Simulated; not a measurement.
**Y₂In: what symmetry allows forces and stress to be**

```
CELL_PARAMETERS angstrom
5.39250 0.00000 0.00000
-2.69625 4.67004 0.00000
0.00000 0.00000 6.41105
ATOMIC_POSITIONS crystal
Y 0.33333 0.66667 0.74982
Y 0.66667 0.33333 0.24808
Y 0.00000 0.00000 0.99816
Y 0.00000 0.00000 0.49075
In 0.33333 0.66667 0.24458
In 0.66667 0.33333 0.76861
```

All numbers below come from DFT PBE, scalar-relativistic, plane waves, PAW.

Cutoff 420 eV; k points 9×9×6 on the computed 6-atom cell (Γ-centred); Gaussian smearing, width 0.10 eV; no spin polarisation.

This distorted cell has space group P3m1, with 6 operations.

Q: Without a calculation: in which directions can each atom feel a force?

A: A force must be left unchanged by every operation that keeps its atom in place, so it lies in the space that those operations leave fixed. Atoms that the group maps onto each other feel forces of one size.
```
atom site symmetry operations at the site equivalent to atom allowed force (Cartesian)
  Y1            3m.                       6                   1   along (0.00, 0.00, 1.00)
  Y2            3m.                       6                   2   along (0.00, 0.00, 1.00)
  Y3            3m.                       6                   3   along (0.00, 0.00, 1.00)
  Y4            3m.                       6                   4   along (0.00, 0.00, 1.00)
 In5            3m.                       6                   5   along (0.00, 0.00, 1.00)
 In6            3m.                       6                   6   along (0.00, 0.00, 1.00)
```

That leaves 6 independent force components of 18, tied by 1 condition that the forces sum to zero, so 5 remain. A relaxation in this cell that keeps the symmetry moves the atoms in these directions alone.

Q: And the stress tensor?

A: It must be invariant under the point group, which leaves 2 independent components: yz, xz, xy vanish; xx = yy.

Q: Do the computed values obey this?

A: Yes. Forces (eV/Å):
```
Y1   0.000  0.000 -0.205
Y2   0.000  0.000  0.402
Y3   0.000  0.000 -0.099
Y4   0.000  0.000  0.361
In5  0.000  0.000  0.173
In6  0.000  0.000 -0.632
```

Stress (GPa, compression positive, xx yy zz yz xz xy): 1.88 1.88 6.79 0.00 0.00 0.00. The program imposes the same operations on density, forces and stress, so this confirms the analysis and is no independent test of the calculation.

Cost: the PBE single point behind this (6 atoms in its input) took 54 s (wall time) on one thread (processor not recorded). The program was a development build.
